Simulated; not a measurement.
Take a crystal in which Cr has been replaced by Co on all its sites, with the cell rescaled by a rough guess (in some cases also distorted within its space group) and nothing relaxed:

```xyz
3
Lattice="1.3941 0.8049 4.5515 -1.3941 0.8049 4.5515 0.0000 -1.6097 4.5515" Properties=species:S:1:pos:R:3 pbc="T T T"
Co    0.0000    0.0000    6.8272
O     0.0000    0.0000   10.6177
O     0.0000    0.0000    3.0367
```

Computed with an electronic-structure code, DFT PBE+D3(BJ), scalar-relativistic, plane waves, PAW.

Cutoff 420 eV; k points 18×18×18 on the computed 3-atom cell (Γ-centred); Gaussian smearing, width 0.10 eV; collinear spin from starting moments 0.42 0 0 μB.

Q: Will this cell want to expand or contract, and how hard?

A: The pressure is 33.7 GPa (positive in compression), so the cell would expand.

Q: Is it a metal on this mesh?

A: Yes, a band crosses the Fermi level.

Q: What moments result?

A: Co1 0.44, O2 0.08, O3 0.08 μB.

Moments started parallel, and an antiferromagnetic order may lie lower.

Cost: 1 run of about 1.6 core-minutes, on Intel Xeon Processor @ 2.70GHz (shared hosts).